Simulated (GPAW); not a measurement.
# TbCu in GPAW: convergence with density grid spacing (A)

Input of the first run (density grid spacing (A) 0.2); the others differ in this setting and in those tied to it:

The input run.py:

```python
from ase.dft.bandgap import bandgap
from ase.io import read, write
from ase.units import GPa
from gpaw import GPAW, PW

atoms = read('TbCu.xyz')
atoms.set_initial_magnetic_moments([6.0, 0.6])

calc = GPAW(mode=PW(800),
            h=0.2,
            xc='PBE',
            kpts={'size': (6, 6, 6), 'gamma': True},
            occupations={'name': 'fermi-dirac', 'width': 0.05},
            nbands=31,
            convergence={'density': 1e-05, 'energy': 1e-05},
            maxiter=100,
            txt='gpaw.txt')
atoms.calc = calc
energy = atoms.get_potential_energy()
forces = atoms.get_forces()
stress = atoms.get_stress()
calc.write('gs.gpw')
write('result.traj', atoms)
print(f'Energy: {energy:.6f} eV')
print('Forces (eV/A):')
print(forces.round(4))
print('Stress (GPa):', (stress / GPa).round(3))
print('Moments:', calc.get_magnetic_moments().round(3))
print('Fermi level:', round(calc.get_fermi_level(), 4), 'eV')
print(f'Gap: {bandgap(calc)[0]:.4f} eV, direct: {bandgap(calc, direct=True)[0]:.4f} eV')
```

Contents of TbCu.xyz:

```xyz
2
Lattice="3.4555064700 0.0000000000 0.0000000000 0.0000000000 3.4555064700 0.0000000000 0.0000000000 0.0000000000 3.4555064700" Properties=species:S:1:pos:R:3 pbc="T T T"
Tb     1.7277532350      1.7277532350      1.7277532350
Cu     0.0000000000      0.0000000000      0.0000000000
```

Potentials or basis: GPAW PAW data sets (gpaw-data 1.2.1), pw.

Launch:

```sh
$ OMP_NUM_THREADS=1 python run.py
```

The cell comes from a database or a generator and needn't be the stable form of this composition.

Hardware: 1 thread of Arm Neoverse V1, with other jobs on the host.

```tsv
density grid spacing (A)	energy less the tightest run, at zero smearing (meV/atom)	SCF cycles	CPU time (s)	peak memory (GiB)
0.24	refused	-	-	-
0.2	-0.10	21	76	0.21
0.17	-0.14	21	92	0.22
0.15	-0.08	21	100	0.23
0.13	-0.04	21	130	0.25
0.11	-0.02	21	140	0.3
0.09	0.00	21	310	0.41
```

Against the tightest run, the energy stays within 1 meV/atom from 0.2 on. The tightest run that finished is the yardstick and may itself not be fully converged.

Caveat, for the tightest run too: with these Cu and Au data sets, volumes or pressures lay over 1.5 % or 2 GPa off other programs in two to four cells of ten; one-centre terms of the f shell are cut off; the magnetic or orbital state may not be the lowest; spin-orbit coupling is left out, which moves the levels of the heavy elements; without U or exact exchange the f levels are misplaced, which can close gaps and shift moments and volumes. The state reached can hang on the start; a lower one may exist.
